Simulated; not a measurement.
## CaTiO3, space group Cmmm: a scan of the Hubbard U, step by step

Computed with an electronic-structure code through its Python package.

Run as a notebook:

In [1]:
```python
import warnings

import dft as az
import numpy as np
from tabulate import tabulate
```

In [2]:
```python
def count_gap(report):
    # lowest empty less highest filled band, counting bands; zero where they overlap
    return max(report.get("gap_by_band_count_ev") or 0.0, 0.0)
```

In [3]:
```python
warnings.simplefilter("ignore", az.DeckWarning)

system = (
    az.Lattice.from_parameters(3.771775, 3.771775, 3.777, alpha=90.0, beta=90.0, gamma=90.68746)
    .atom("Ca", (0.5, 0.5, 0.0))
    .atom("Ti", (0.0, 0.0, 0.5))
    .atom("O", (0.0, 0.0, 0.0))
    .atom("O", (0.0, 0.5, 0.5))
    .atom("O", (0.5, 0.0, 0.5))
)
```

In [4]:
```python
base = (
    system.calculation()
    .functional("PBEsol")
    .basis(17 * az.Ha)
    .kpoints(6, 6, 6)
    .occupations("fixed")
    .band_table()
)
rows = []
for u in [2.0, 4.0, 6.0, 8.0]:
    summary = base.hubbard("Ti", "d", u_eff=u).run(threads=1, backend="cpu").report
    shell = summary["hubbard"]["n_scf"]
    rows.append((u, count_gap(summary), sum(shell) / len(shell), summary["n_iterations"]))
print(tabulate(rows, headers=["U_eff eV", "gap by band count eV", "Ti d occupation (projector)", "iterations"], floatfmt=".4f", tablefmt="plain"))
```
```text
  U_eff eV    gap by band count eV    Ti d occupation (projector)    iterations
    2.0000                  2.1813                         2.3788             9
    4.0000                  2.4588                         2.2950             9
    6.0000                  2.7790                         2.2072             8
    8.0000                  3.1493                         2.1158             9
```

From U = 2 to 8 eV the gap on the mesh goes from 2.18 eV to 3.15 eV.

Spin is left out of this run. Semilocal gaps usually lie well under measured ones. Under fixed occupations the level called the Fermi level is the highest filled one on the SCF mesh; off the mesh a filled band can lie a little above it. The structure is a deposited one; some such entries were measured under pressure or heat, so a shift against it needn't be the functional's error alone. Gaps and levels are Kohn-Sham values on a finite set of k-points. Shell occupations and the effect of U depend on the projectors; a run with no .spin step is spin-unpolarised, and each U may end in a state that isn't the lowest. Hardware and time: 28 s on 1 thread of Arm Neoverse V1, with other jobs on the host, peak memory 0.46 GiB.
